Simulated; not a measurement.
# TiAs (P6_3/mmc): further runs, part 2 of 2

## 6. Relaxation of cell and atoms, PBEsol

input.yaml

```yaml
crystal:
  lattice:
    - [3.6801875022, 0.0, 0.0]
    - [-1.8400937511, 3.1871358676, 0.0]
    - [0.0, 0.0, 6.02366704]
  atoms:
    - { symbol: As, position: [0.3333333333, 0.6666666667, 0.25] }
    - { symbol: As, position: [0.6666666667, 0.3333333333, 0.75] }
    - { symbol: Ti, position: [0.0, 0.0, 0.0] }
    - { symbol: Ti, position: [0.0, 0.0, 0.5] }
hamiltonian:
  xc: pbesol
  pseudopotentials: { kind: paw }
kpoints:
  mp_grid: { grid: [8, 8, 5] }
scf:
  occupations: { method: fermi_dirac, width: 0.05 }
output:
  forces: true
  stress: true
  eigenvalues: true
  write_density: true
  write_potential: true
  elf: true
  volumetric_format: npy
relax:
  f_tol: 0.01
  max_steps: 40
  cell: { stress_tol: 0.05 }
```

Potentials or basis: built-in PAW.

Started as:

```sh
> dft run input.yaml --threads 2 --pin off --max-ram 5632MiB --backend cpu --events-out ev --progress --plain --runs-dir out
```

Log:

```text
Warning: RAYON_NUM_THREADS=2 ignored (pool sized by the plan → 2); use --threads N
Engine: dft, x86_64-unknown-linux-gnu
Pseudopotentials: kind: paw
Pseudopotential: As, paw, valence charge 15, recommended cutoff 420 eV (normal), As.paw
Pseudopotential: Ti, paw, valence charge 12, recommended cutoff 420 eV (normal), Ti.paw
Functional definition: PBEsol
  exchange = pbesol_x
  correlation = pbesol_c
Crystal: 4 atoms, lattice volume = 70.653 Å³
Basis set: ecut = 420 eV, 1389 PW (Γ), exchange–correlation on 50×50×90 points (8 copies of the dense FFT grid, shifted against one another)
Bands: 33, of which v1, the nominal top of the filled ones, is band 27 counted from 1 (26 counted from 0)
Symmetry: 24 space group operations
Space group: P63/mmc (ITA 194), of the structure as read, at distance tolerance 4.1e-5 Å
k-points: 30 of 320
Non-local potential: As, projectors of the file, l = 0: 2, l = 1: 2, l = 2: 3, l = 3: 1
Non-local potential: Ti, projectors of the file, l = 0: 3, l = 1: 2, l = 2: 3, l = 3: 1
PAW form: soft (Blöchl's): semilocal exchange-correlation on the pseudo side does not see the compensation charge
PAW frozen core: As, regenerated for the run's functional, and the local potential with it (the file was generated under x = pbe(κ = 0.804, μ = 0.2195149727645171), c = pbe(β = 0.06672455060314922))
PAW frozen core: Ti, regenerated for the run's functional, and the local potential with it (the file was generated under x = pbe(κ = 0.804, μ = 0.2195149727645171), c = pbe(β = 0.06672455060314922))
PAW one-centre angular grid: As, 590 points (default); XC on 64 Gauss nodes
PAW one-centre angular grid: Ti, 590 points (default); XC on 64 Gauss nodes
Initial density: superposition of atomic densities (neutral atoms: chi_scale 0, normalization atom), corrected by the library's trained network
Initial wavefunctions: pseudopotential atomic-orbital guess
Functional: x = pbesol(κ = 0.804, μ = 0.12345679012345678), c = pbesol(β = 0.046)
SCF iter   1: F=—  HF=-14577.686828 eV  |F-HF|=—  |Δ(HF+E_count)|=         —  Δρ=3.84e-3  dr2=8.31e-3  ethr=1.77e-3  ⟨swp⟩=5.7  Hψ=3637  notcnv=0
preconditioner: auto → Kerker (q_TF=auto, 2.609 Å⁻¹)  [metal: Δε(μ)=0.012 eV  Ē_g=6.001 eV  σ=0.050 eV  W_gap=0.06  n_scr=22 (ndim 8)  ℏωp=18.7 eV  f_vac=0.000  D(μ)=4.64/eV (n_scr^D=42)]
SCF iter   2: F=—  HF=-14577.684098 eV  |F-HF|=—  |Δ(HF+E_count)|=   2.73e-3  Δρ=1.59e-3  dr2=1.28e-3  ethr=1.54e-5  ⟨swp⟩=3.0  Hψ=2196  notcnv=0
SCF iter   3: F=—  HF=-14577.683956 eV  |F-HF|=—  |Δ(HF+E_count)|=   1.42e-4  Δρ=5.21e-4  dr2=1.82e-4  ethr=2.38e-6  ⟨swp⟩=2.8  Hψ=1770  notcnv=0
SCF iter   4: F=—  HF=-14577.683935 eV  |F-HF|=—  |Δ(HF+E_count)|=   2.11e-5  Δρ=9.45e-5  dr2=9.18e-6  ethr=3.38e-7  ⟨swp⟩=2.0  Hψ=1259  notcnv=0
SCF iter   5: F=—  HF=-14577.683948 eV  |F-HF|=—  |Δ(HF+E_count)|=   1.29e-5  Δρ=5.30e-5  dr2=3.06e-6  ethr=1.70e-8  ⟨swp⟩=2.0  Hψ=1745  notcnv=0
SCF iter   6: F=—  HF=-14577.683943 eV  |F-HF|=—  |Δ(HF+E_count)|=   4.54e-6  Δρ=2.45e-5  dr2=4.77e-7  ethr=5.67e-9  ⟨swp⟩=2.0  Hψ=1741  notcnv=0
SCF iter   7: F=-14577.683943 eV  HF=-14577.683943 eV  |F-HF|=4.68e-8  |Δ(HF+E_count)|=   1.53e-9  Δρ=5.50e-6  dr2=2.77e-8  ethr=1.85e-10  ⟨swp⟩=7.0  Hψ=5920  notcnv=0
SCF 1 converged in 7 iterations: F = -14577.683943 eV  dr2 = 2.77e-8
  Residual-converged pass: ⟨swp⟩=1.0  Hψ=1110  notcnv=0  max |occ|·‖R‖ = 6.9e-9 eV (tolerance 1.0e-8 eV)  dr2=2.77e-8  dr2_onsite=4.36e-8  max |Δocc| = 1.9e-11
relax step   1: F+E_penalty+E_count = -14577.68394338 eV  Δ(F+E_penalty+E_count) = +0.000e0 eV  max|allowed force component| = 9.252e-18 eV/Å  Δτ_max = 0.0000 Å  P = -3.507 GPa  Ω = 70.653 Å³  (7 SCF iters, dr2 threshold 1.00e-7 eV, accepted)
Crystal: 4 atoms, lattice volume = 67.783 Å³
Basis set: ecut = 420 eV, 1293 PW (Γ), exchange–correlation on 50×50×90 points (8 copies of the dense FFT grid, shifted against one another)
Initial density: handed on by an earlier stage of this run
Initial wavefunctions: those handed on with the density
[... 42 lines left out ...]
iter 5 did not close the SCF: its close was put off for the readings that it lacked (scf_convergence_deferred on its scf_iter line)
SCF iter   5: F=-14577.719983 eV  HF=-14577.719983 eV  |F-HF|=2.18e-11  |Δ(HF+E_count)|=  7.28e-11  Δρ=3.86e-7  dr2=3.52e-11  ethr=1.00e-12  ⟨swp⟩=2.0  Hψ=1639  notcnv=0
SCF iter   6: F=-14577.719983 eV  HF=-14577.719983 eV  |F-HF|=3.64e-12  |Δ(HF+E_count)|=  3.64e-11  Δρ=3.48e-8  dr2=6.76e-13  ethr=1.00e-12  ⟨swp⟩=4.0  Hψ=4071  notcnv=0
SCF 5 converged in 6 iterations: F = -14577.719983 eV  dr2 = 6.76e-13
relax step   5: F+E_penalty+E_count = -14577.71998323 eV  Δ(F+E_penalty+E_count) = +2.745e-4 eV  max|allowed force component| = 8.674e-18 eV/Å  Δτ_max = 0.0000 Å  P = -0.002 GPa  Ω = 68.291 Å³  stress off target by 2.17e-3 GPa  SCF on the basis re-selected at this cell (its energy is not comparable with the rows above)  (6 SCF iters)
basis re-selected at this cell: Δ(F+E_penalty+E_count) = +2.745e-4 eV, ΔP = +0.001 GPa vs the last step (what re-selecting the basis moved, of the pressure what is left beyond the Pulay correction that the steps carried, after the strain that the cell walked since its last selection, with what the two solves' SCF thresholds leave and, on support functions, any second-order correction that the steps lacked; it is no measure of the basis error at this ecutwfc). This SCF's stress stands 2.17e-3 GPa from its target on what of the cell is left free (relax.cell.stress_tol is 5.00e-2 GPa) and its largest allowed force component is 8.67e-18 eV/Å (relax.f_tol is 1.00e-2 eV/Å): within both
SCF converged after 6 iterations
Free energy (F): -14577.719983 eV
Harris-Foulkes:  -14577.719983 eV  (|F-HF|=3.64e-12)
Internal energy: -14577.686084 eV  (E = F + TS)
E sigma→0 (E₀):  -14577.703034 eV
Entropy (-TS):   -0.033899 eV (-8.475 meV/atom)
Fermi energy:    13.714300 eV
--- Per-component energies (eV) ---
  E_band       = -679.002961
  E_kinetic    = 756.838870
  E_local      = -4616.494706  (includes V_loc(G=0)·N_el)
  E_nonlocal   = -1317.281825
  E_hartree    = 2392.403621
  E_xc         = -354.507286
  E_vxc        = -406.555250  (∫ρ·V_xc dr)
  E_paw        = -5632.067678  (= ΣΔE_a)
  E_vpaw       = 119.682421  (= ΣTr[D̂ρ^β])
  E_aug_tail   = 0.000253  (compensation charges beyond the density's cutoff)
  E_ewald      = -5808.788958
  E_core_change = 2.211626  (= ΣΔE_core)
  E_smearing   = -0.033899  (= −TS)
  E_closure    = 0.000000  (closes the sum)
  Σ components = -14577.719983   (vs F -14577.719983, Δ=0.00e0)
--- Forces (eV/Å), atoms counted from 1 ---
  atom   1  As    -0.00000000    -0.00000000     0.00000000
  atom   2  As    -0.00000000     0.00000000     0.00000000
  atom   3  Ti     0.00000000    -0.00000000    -0.00000000
  atom   4  Ti    -0.00000000     0.00000000     0.00000000
  max |Σ_I F_I| component: 6.94e-18 eV/Å
--- Stress (GPa, compression-positive) ---
       -0.002167       0.000000       0.000000
        0.000000      -0.002167       0.000000
        0.000000       0.000000      -0.000175
  P = ⅓ Tr σ = -0.0015 GPa (-0.015 kbar)
--- Band table (eV; the first three rows and the last of 30) ---
  k-point 0: bands = ["-43.2794", "-43.2545", "-21.6270", "-21.6270", "-21.6182", "-21.6182", "-21.6091", "-21.6091", "-21.6039", "-21.6034", "-21.5977", "-21.5977", "-19.6891", "-19.6797", "-19.6797", "-19.6517", "-19.6517", "-19.4323", "0.7600", "2.8350", "7.5508", "10.9959", "10.9959", "12.3191", "13.6190", "13.6190", "13.6828", "13.6828", "14.3325", "14.8281", "14.8281", "15.2402", "15.2402"]
  k-point 1: bands = ["-43.2770", "-43.2569", "-21.6267", "-21.6267", "-21.6203", "-21.6203", "-21.6068", "-21.6068", "-21.6039", "-21.6034", "-21.5982", "-21.5982", "-19.6770", "-19.6770", "-19.6650", "-19.6544", "-19.6544", "-19.4573", "0.9001", "2.5286", "8.0657", "11.1375", "11.1375", "11.9519", "13.0699", "13.0699", "13.7193", "13.7193", "14.1944", "14.7444", "14.7444", "15.9109", "15.9109"]
  k-point 2: bands = ["-43.2708", "-43.2631", "-21.6256", "-21.6256", "-21.6234", "-21.6234", "-21.6037", "-21.6035", "-21.6029", "-21.6029", "-21.6000", "-21.6000", "-19.6701", "-19.6701", "-19.6614", "-19.6614", "-19.6016", "-19.5223", "1.3018", "1.8988", "9.2944", "10.7654", "11.5551", "11.5551", "12.2228", "12.2228", "13.9995", "13.9995", "14.3891", "14.3891", "14.4708", "15.2373", "17.0994"]
  k-point 29: bands = ["-43.2638", "-43.2564", "-21.6319", "-21.6306", "-21.6258", "-21.6239", "-21.6008", "-21.5996", "-21.5991", "-21.5968", "-21.5951", "-21.5947", "-19.7462", "-19.7329", "-19.7178", "-19.7040", "-19.5678", "-19.4922", "3.0800", "3.0846", "8.7033", "8.8956", "9.8716", "10.3893", "10.8788", "10.8813", "13.8204", "13.8962", "14.7986", "15.1505", "15.3020", "15.5701", "15.7577"]
--- Relaxed structure (4 steps of the walk, 4 accepted, 1 SCFs on fresh bases) ---
  F+E_penalty+E_count = -14577.71998323 eV   max|allowed force component| = 8.674e-18 eV/Å   (the final SCF, on the basis selected at the relaxed cell)
  cell:  # Å, volume = 68.2906 Å³
    - [3.592114429819414, 0.0, 0.0]
    - [-1.796057214909707, 3.110862349524266, 0.0]
    - [0.0, 0.0, 6.11124885523981]
  atoms:
    - { symbol: As, position: [0.3333333333333333, 0.6666666666666667, 0.24999999999999997] }
    - { symbol: As, position: [0.6666666666666666, 0.3333333333333333, 0.7499999999999999] }
    - { symbol: Ti, position: [-1.0741338038994442e-34, -9.748773811878676e-35, 1.5986357907883596e-35] }
    - { symbol: Ti, position: [4.0159220227935883e-35, -9.780246850819365e-35, 0.49999999999999994] }
```

rho_z.tsv:

```text
# z_ang	rho[e/angstrom^3]
# format = dft-planar-average/11
# lattice	3.592114430	0.000000000	0.000000000
# lattice	-1.796057215	3.110862350	0.000000000
# lattice	0.000000000	0.000000000	6.111248855
# sites	4
# site	33	-0.000000000	2.073908233	1.527812214
# site	33	1.796057215	1.036954117	4.583436641
# site	22	-0.000000000	-0.000000000	0.000000000
# site	22	0.000000000	-0.000000000	3.055624428
0.000000	1.038733e0
0.135806	9.907275e-1
0.271611	8.553124e-1
0.407417	6.676792e-1
0.543222	4.900753e-1
0.679028	3.784942e-1
[... 37 lines left out ...]
5.839638	8.553124e-1
5.975443	9.907275e-1
```

v_z.tsv:

```text
# z_ang	v_es[eV]	v_tot[eV]
# format = dft-planar-average/11
# xc	pbesol
# density_cutoff_ev	1680
# datasets	As=:simpson_from_first_knot:soft:shift=-1129921	Ti=:simpson_from_first_knot:soft:shift=-797321
# lattice	3.592114430	0.000000000	0.000000000
# lattice	-1.796057215	3.110862350	0.000000000
# lattice	0.000000000	0.000000000	6.111248855
# sites	4
# site	33	-0.000000000	2.073908233	1.527812214
# site	33	1.796057215	1.036954117	4.583436641
# site	22	-0.000000000	-0.000000000	0.000000000
# site	22	0.000000000	-0.000000000	3.055624428
0.000000	5.406778e0	-6.068854e0
0.135806	5.570581e0	-5.872432e0
0.271611	6.037652e0	-5.304874e0
0.407417	6.760449e0	-4.423937e0
0.543222	7.525701e0	-3.474382e0
0.679028	8.092968e0	-2.751041e0
[... 37 lines left out ...]
5.839638	6.037652e0	-5.304874e0
5.975443	5.570581e0	-5.872432e0
```

It took 20 s on 2 threads of Intel Xeon at 2.50GHz (Skylake/Cascade Lake), shared host; peak memory 0.43 GiB.

Results:

```
Free energy                            : -14577.7200 eV
Relaxed volume                         : 17.07 Å³/atom
Relaxed cell                           : a = 3.592 Å, b = 3.592 Å, c = 6.111 Å, α = 90.00°, β = 90.00°, γ = 120.00°
Space group after relaxing (to 0.05 Å) : P6_3/mmc (No. 194)
Energy gained by relaxing              : 9.0 meV/atom
Ionic steps                            : 5
Pressure after relaxing                : 0.0 GPa
Band gap on the k mesh                 : none (metal or under the smearing width)
```

The path:
```
step  energy change (eV)  largest force (eV/Å)  volume (Å³)
   1              0.0000                0.0000        70.65
   2             -0.0330                0.0000        67.78
   3             -0.0363                0.0000        68.33
   4             -0.0363                0.0000        68.29
   5             -0.0360                0.0000        68.29
```

Final structure:
```
As Ti
1.0
     3.59211    0.00000    0.00000
    -1.79606    3.11086    0.00000
     0.00000    0.00000    6.11125
As Ti
2 2
Direct
  0.33333 0.66667 0.25000
  0.66667 0.33333 0.75000
  0.00000 0.00000 0.00000
  0.00000 0.00000 0.50000
```

Levels at points of the mesh, in eV from the Fermi level:
```csv
k point,band 25,band 26,band 27,band 28,band 29,band 30
"(0.00, 0.00, 0.00)",-0.10,-0.10,-0.03,-0.03,0.62,1.11
"(0.00, -0.50, 0.00)",-2.86,-1.54,-1.19,0.39,1.09,1.27
```

Caveat: the plane-wave basis is chosen anew once the cell has moved, so the energies of steps on either side of that aren't comparable; the PAW data sets come from PBE, with cores solved anew for the run's functional, which leaves a small shift of forces and pressure.

## 7. Summary

```csv
task,level,cell,smearing,gap on the mesh (eV),pressure (GPa),relaxed volume (Å³/atom)
single point,PBE,as given,gaussian 0.014 eV,none,1.0,-
single point,PBE,as given,gaussian 0.015 eV,none,1.1,-
relaxation of cell and atoms,BLYP,relaxed,fermi-dirac 0.05 eV,none,0.0,18.71
single point,PBE,as given,gaussian 0.012 eV,none,1.0,-
relaxation of cell and atoms,PBEsol,relaxed,fermi-dirac 0.05 eV,none,0.0,17.07
```

Alike in all rows: potentials or basis built-in PAW; no spin polarisation; k mesh 8 × 8 × 5; cutoff (eV) 420.

Every run on the cell as given and a fine mesh finds a metal.

Caveats: the plane-wave basis is chosen anew once the cell has moved, so the energies of steps on either side of that aren't comparable (some runs); the PAW data sets come from PBE, with cores solved anew for the run's functional, which leaves a small shift of forces and pressure (some runs).

Absolute energies hang on the potentials; compare differences alone.
